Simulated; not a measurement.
## WS2: the effect of functional

Slab: WS2, a slab with vacuum.

```
W S
1.0
     3.11853    0.00000    0.00000
    -1.55926    2.70072    0.00000
     0.00000    0.00000   16.60455
W S
1 2
Cartesian
  0.0000 0.0000 0.0000
  0.0000 1.8005 1.5276
  0.0000 1.8005 15.0769
```

The cell isn't the ideal one: volume scaled by 0.94.

Alike in all runs:

| Quantity | Value |
| --- | --- |
| Program | unnamed code |
| Task | single point |
| Potentials or basis | all-electron LAPW, scalar-relativistic |
| Cutoff | 274 eV (chosen from the basis error) |
| Basis error allowed | 0.002 eV/atom |
| k mesh | 10 × 10 × 2 |
| Occupations | fermi-dirac, width 0.05 eV |
| Spin | no spin polarisation |

```tsv
functional	gap on the mesh (eV)	largest force (eV/Å)
LDA	?	?
PBEsol	2.17	1.08
r2SCAN	2.29	1.21
```

Task: What does the run with functional LDA give?

Result: gap on the mesh 2.16 eV; largest force 0.78 eV/Å.

Caveats: spin-orbit coupling is left out, which moves the levels of the heavy elements.

A k mesh can miss the band edges.

Wall time of the runs with 3 atoms in the input: LDA single point, 33 s; r2SCAN single point, 39 s; PBEsol single point, 42 s. They ran on 2 threads of Arm Neoverse V1. This isn't a like-for-like benchmark. The hosts were shared, so the times are rough. The program was a development build.
